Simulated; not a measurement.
## NaGa4 polymorphs, one row open

These are results of an electronic-structure code, DFT PBE, scalar-relativistic, plane waves, PAW, not measurements. Settings: cutoff 420 eV, Γ-centred meshes spaced at most about 0.3 Å⁻¹, and about 0.25 Å⁻¹ or finer for metals (2π included), Gaussian smearing. No spin polarisation.

All energies are static (0 K, no zero-point motion). Rows are sorted by volume; energies count from the lowest form computed. Coordination counts all near atoms (those within 1.25 times the shortest distance at each site; a plus sign parts nearer from farther groups; a slash parts the counts of unlike sites).

```
row      form    source  atoms       coordination  V (Å³/atom)  gap on mesh (eV)  ΔE (meV/atom)
  1    P4/mmm  invented      5   Na 12, Ga 1+8/12         20.3                 0            109
  2    I4/mmm       COD      5    Na 16, Ga 5/4+4         20.7                 0              0
  3  P6_3/mmc  invented     10  Na 12+6, Ga 4+4/8         22.0                 0            154
  4    P4/mmm  invented      5    Na 2+16, Ga 3+2         22.2                 0              ?
  5    P6/mmm  invented      5        Na 12, Ga 4         23.2                 0            113
  6     Im-3m  invented      5       Na 8, Ga 2+6         24.8                 0            573
```

The cell of row 4:

```cif
data_structure
_symmetry_space_group_name_H-M 'P4/mmm'
_symmetry_Int_Tables_number 123
_cell_length_a 6.0524
_cell_length_b 6.0524
_cell_length_c 3.0365
_cell_angle_alpha 90.000
_cell_angle_beta 90.000
_cell_angle_gamma 90.000
_cell_volume 111.23
loop_
_atom_site_label
_atom_site_type_symbol
_atom_site_symmetry_multiplicity
_atom_site_Wyckoff_symbol
_atom_site_fract_x
_atom_site_fract_y
_atom_site_fract_z
_atom_site_occupancy
Na1 Na 1 c 0.50000 0.50000 0.00000 1
Ga1 Ga 4 m 0.29618 0.00000 0.50000 1
```

**Question.** How far above the lowest form does the open row lie?

**Answer.** 150 meV/atom, which puts it above row 5 and level, within the accuracy, with row 3. Counting all near atoms, row 4 has Na 2+16, Ga 3+2 and the lowest form (row 2) has Na 16, Ga 5/4+4.

The lowest form is a structure that the Crystallography Open Database (COD) lists.

The k mesh leaves some 4 meV/atom of noise in the energy of each metallic cell. Cells relaxed within their symmetry can be saddle points. Some candidate types were left out of the draw beforehand, so a known form may be missing.
